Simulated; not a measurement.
YSi₂Au₂: what symmetry allows forces and stress to be

```
CELL_PARAMETERS angstrom
-2.21104 2.24231 5.32099
2.21104 -2.24231 5.32099
2.21104 2.24231 -5.32099
ATOMIC_POSITIONS crystal
Y 0.95633 0.00000 0.95633
Si 0.38431 0.41400 0.97030
Si 0.55630 0.58600 0.97030
Au 0.29428 0.74275 0.55153
Au 0.80879 0.25725 0.55153
```

Method: DFT PBE, scalar-relativistic, plane waves, PAW.

Cutoff 420 eV; k points 10×10×10 on the computed 5-atom cell (Γ-centred); Gaussian smearing, width 0.10 eV; no spin polarisation.

This distorted cell has space group Imm2, with 4 operations.

Problem. Without a calculation: in which directions can each atom feel a force?

Solution. A force must be left unchanged by every operation that keeps its atom in place, so it lies in the space that those operations leave fixed. Atoms that the group maps onto each other feel forces of one size.
| atom | site symmetry | operations at the site | equivalent to atom | allowed force (Cartesian) |
| --- | --- | --- | --- | --- |
| Y1 | mm2 | 4 | 1 | along (0.00, 1.00, 0.00) |
| Si2 | m.. | 2 | 2 | in the plane normal to (1.00, 0.00, 0.00) |
| Si3 | m.. | 2 | 2 | in the plane normal to (1.00, 0.00, 0.00) |
| Au4 | m.. | 2 | 4 | in the plane normal to (1.00, 0.00, 0.00) |
| Au5 | m.. | 2 | 4 | in the plane normal to (1.00, 0.00, 0.00) |

That leaves 5 independent force components of 15, tied by 1 condition that the forces sum to zero, so 4 remain. A relaxation in this cell that keeps the symmetry moves the atoms in these directions alone.

Problem. And the stress tensor?

Solution. It must be invariant under the point group, which leaves 3 independent components: yz, xz, xy vanish.

Problem. Do the computed values obey this?

Solution. Yes. Forces (eV/Å):
```
Y1    0.000   0.092   0.000
Si2   0.000   0.179 -12.815
Si3   0.000   0.179  12.815
Au4   0.000  -0.225   0.133
Au5   0.000  -0.225  -0.133
```

Stress (GPa, compression positive, xx yy zz yz xz xy): -12.01 -10.50 22.24 0.00 0.00 0.00. The program imposes the same operations on density, forces and stress, so this confirms the analysis and is no independent test of the calculation.

Spin–orbit coupling is left out, which can shift energies with elements as heavy as these.

Cost: 1 run of about 1.5 core-minutes, on Arm Neoverse N1 (shared hosts).